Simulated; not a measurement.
**H₂Se on several surfaces: where does it stick?**

Plane-wave DFT, PBE+D3(BJ), scalar-relativistic PAW potentials, cutoff 420 eV, no spin-orbit coupling; no spin polarisation. One H₂Se on the relaxed slab of each surface, relaxed from 2 to 3 starts; the lowest end is kept. E_ads counts from the clean slab and the free molecule, negative is bound, no zero-point or thermal terms.

```tsv
surface	area per molecule (Å²)	slab thickness (Å)
ZnSe (F-43m)(110), top plane ZnSe	45	6.0
Ir (Fm-3m)(111), top plane Ir	26	4.4
Ge (Fd-3m)(110), top plane Ge	46	6.0
BN (P6_3/mmc)(001), top plane BN	49	3.3
```

Task: Order the surfaces by binding, and say what becomes of the molecule.

Result:
```tsv
surface	E_ads (eV)	ends as	lowest atom over the slab (Å)
Ir (Fm-3m)(111), top plane Ir	-2.44	H + HSe	1.55
Ge (Fd-3m)(110), top plane Ge	-1.90	H + HSe	0.87
ZnSe (F-43m)(110), top plane ZnSe	-0.78	one piece	1.13
BN (P6_3/mmc)(001), top plane BN	-0.22	one piece	2.74
```

Task: What does that mean for selective growth or etching at 500 K?

Result: Where it stays in one piece the residence time is τ = 10⁻¹³ s × exp(−E_ads/k_BT): ZnSe (F-43m)(110), top plane ZnSe 10^-5 s, BN (P6_3/mmc)(001), top plane BN 10^-11 s. Where it came apart without a barrier in the relaxation, the energy is that of a reaction, and the way back is recombination. The spread of 2.22 eV between the strongest and the weakest surface is 52 k_BT, which favours Ir (Fm-3m)(111), top plane Ir. Selectivity in a process also hangs on barriers, coverage, defects and the groups that really cover the surface; few starts were tried, so lower ends can exist.

Spin-orbit coupling, left out, matters for the members with heavy elements. The ideal cut has dangling bonds and almost no gap in Ge (Fd-3m)(110), top plane Ge; real faces reconstruct or are closed and bind more weakly. Slabs are thin, meshes coarse (errors of a tenth or two of an eV), and their faces ideal or simply closed, not reconstructed as in a reactor.

Cost: about 510 core-minutes for the runs cited, on Arm Neoverse V2, Intel Xeon Platinum 8488C (Sapphire Rapids), Intel Xeon 6975P-C (Granite Rapids) (shared hosts).